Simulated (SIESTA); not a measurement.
Ag:

```
Ag
1.0
     0.00000    2.04275    2.04275
     2.04275    0.00000    2.04275
     2.04275    2.04275    0.00000
Ag
1
Cartesian
  0.0000 0.0000 0.0000
```

* Program: SIESTA 5.4.2
* Task: relaxation of cell and atoms
* Functional: PBE
* Potentials or basis: PseudoDojo 0.4 standard (PBE files)
* Basis: SZ (energy shift 0.003 Ry)
* Grid cutoff: 800 Ry
* Energy shift: 0.003 Ry
* k mesh: 8 × 8 × 8
* Occupations: fermi-dirac, width 0.05 eV
* Spin: no spin polarisation

At the start: pressure 21.7 GPa; volume 17.05 Å³/atom.

Question: How do energy, volume and symmetry change on relaxing?

Answer: Over 5 steps the energy falls by 205.0 meV/atom and the volume is 20.89 Å³/atom (+22.5 %); space group Fm-3m (No. 225, to 0.05 Å).

Step by step:
| step | energy change (eV) | largest force (eV/Å) | pressure (GPa) | volume (Å³) |
| --- | --- | --- | --- | --- |
| 1 | 0.0000 | 0.0000 | 21.71 | 17.05 |
| 2 | -0.0706 | 0.0000 | 16.33 | 17.65 |
| 3 | -0.1481 | 0.0000 | 9.35 | 18.63 |
| 4 | -0.1923 | 0.0000 | 3.79 | 19.74 |
| 5 | -0.2050 | 0.0000 | -0.07 | 20.89 |

Final structure:
```
Ag
1.0
     0.00003    2.18580    2.18580
     2.18580    0.00003    2.18580
     2.18580    2.18580    0.00003
Ag
1
Direct
  0.00000 0.00000 0.00000
```

Caveat: the basis has no polarisation orbitals; short orbitals over semicore shells can move pressures by several GPa; the volume moved by over 15 %; the basis of atomic orbitals isn't converged, which shifts pressures, moduli and gaps.

The PBE cell relaxation behind this took 18 s of wall time on one thread of Intel Xeon 6975P-C (Granite Rapids). Launch command: `siesta Ag.fdf > Ag.out 2>&1`. The host was shared with other jobs, which can slow a run.
